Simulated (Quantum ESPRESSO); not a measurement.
CrB2:

```
Cr B
1.0
     2.97000    0.00000    0.00000
    -1.48500    2.57210    0.00000
     0.00000    0.00000    3.07000
Cr B
1 2
Direct
  0.00000 0.00000 0.00000
  0.66667 0.33333 0.50000
  0.33333 0.66667 0.50000
```

Base run:

```yaml
Program: Quantum ESPRESSO 7.5
Functional: PBEsol
Potentials_or_basis: GBRV 1.5 PBEsol
Cutoff: 612 eV
Density_cutoff: 4898 eV
k_mesh: 10 × 10 × 9
Occupations: fermi-dirac, width 0.05 eV
Spin: collinear spin, ferromagnetic start
Starting_moments: "[3.0, 0.0, 0.0] μB"
Hubbard_terms: Cr d U = 3 eV
```

Its results: band gap on the k mesh none (metal or under the smearing width); pressure 6.5 GPa; net moment 2.35 μB per cell; site moments Cr +2.36; B -0.07 μB.

**Question.** After a change of settings the same cell gave: band gap on the k mesh none (metal or under the smearing width); pressure 24.3 GPa; net moment 2.91 μB per cell; site moments Cr +2.94; B -0.11 μB. Which change was it?
A. hubbard terms from Cr d U = 3 eV to Cr d U = 2 eV
B. k mesh from 10 × 10 × 9 to 8 × 8 × 7; hubbard terms from Cr d U = 3 eV to none; hubbard projectors from ortho-atomic to none
C. hubbard terms from Cr d U = 3 eV to Cr d U = 6 eV
D. hubbard terms from Cr d U = 3 eV to none

**Answer.** C.

Caveats: a cell with one magnetic atom can't hold antiferromagnetic order, which such compounds often take; the U is typed as a test and isn't derived for this compound.

Not every run made on this cell is shown here.

Cost: 9 timed runs behind this (inputs of 3 atoms) took 21 s to 4.8 min of wall time each (median 23 s), on 1 to 2 threads or MPI ranks of Arm Neoverse N1 or Arm Neoverse V1. Of these: PBEsol single point, 22 s on 2 MPI ranks; PBEsol+U single point (7 runs), 21 to 27 s each on 2 MPI ranks. This isn't a like-for-like benchmark. The hosts were shared, so the times are rough.
